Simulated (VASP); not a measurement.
## LaAl3: equation of state with PBE

Crystal: LaAl3.

```
La Al
1.0
     6.69458    0.00000    0.00000
    -3.34729    5.79767    0.00000
     0.00000    0.00000    4.62248
La Al
2 6
Direct
  0.66667 0.33333 0.75000
  0.33333 0.66667 0.25000
  0.13554 0.27107 0.75000
  0.86446 0.13554 0.25000
  0.27107 0.13554 0.25000
  0.72893 0.86446 0.75000
  0.13554 0.86446 0.75000
  0.86446 0.72893 0.25000
```

The cell comes from a database or a generator and needn't be the stable form of this composition.

```yaml
Program: VASP 6.6.1
Task: equation of state
Functional: PBE
Potentials_or_basis: VASP PAW PBE potentials, release 64 (La, Al)
Cutoff: 520 eV
k_mesh: 5 × 5 × 6
Occupations: fermi-dirac, width 0.05 eV
Spin: no spin polarisation
Further_INCAR_settings: ALGO = Normal; EDIFF = 1e-07; NBANDS = 30
```

```json
{
 "Equilibrium volume": "22.52 Å³/atom",
 "Bulk modulus at fixed shape and positions": "68 GPa",
 "Pressure derivative of the bulk modulus": "4.2"
}
```

Energy against volume, from the lowest point:
```tsv
volume (Å³/atom)	energy (meV/atom)
21.081	21.69
21.529	9.86
21.978	2.79
22.426	0.00
22.875	1.09
23.324	5.66
23.772	13.39
```

All runs of the series together: 19 min on 1 thread of AMD EPYC 7R13 Processor (Zen 3), on a shared host.

Caveat: the cell was scaled at fixed shape and fractional positions, which overstates the stiffness of a crystal with free parameters, most of all of layers and chains. Spin-orbit coupling is left out, which matters for the levels of La.
